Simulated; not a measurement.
BAsO₄ (I-4), zone-centre modes

Level of theory: DFT PBE, scalar-relativistic, plane waves, PAW. Settings: plane waves to 420 eV, k-mesh 8×8×8 (Γ-centred), Gaussian smearing 0.05 eV. No spin polarisation.

The starting cell (relaxed at this level; it needn't be the usual structure):

```yaml
crystal:
  lattice:
    - [-2.28859, 2.28859, 3.43120]
    - [2.28859, -2.28859, 3.43120]
    - [2.28859, 2.28859, -3.43120]
  atoms:
    - { symbol: B, position: [0.75000, 0.25000, 0.50000] }
    - { symbol: As, position: [0.00000, 0.00000, 0.00000] }
    - { symbol: O, position: [0.40918, 0.28696, 0.43017] }
    - { symbol: O, position: [0.71304, 0.14320, 0.12222] }
    - { symbol: O, position: [0.85680, 0.97902, 0.56983] }
    - { symbol: O, position: [0.02098, 0.59082, 0.87778] }
```

Harmonic modes by finite displacements of 0.02 Å, without the LO–TO term.

Task: At this geometry, is the structure stable against these modes?

Result: Yes: no mode is imaginary beyond 10 cm⁻¹, and only the three translations lie near zero.

Task: List the wavenumbers in cm⁻¹.

Result: 0, 0, 0, 200, 200, 346, 364, 454, 454, 460, 549, 758, 794, 794, 856, 874, 874, 926.

Cost: 1 run of about 8.8 core-minutes, on Arm Neoverse V1 (shared hosts).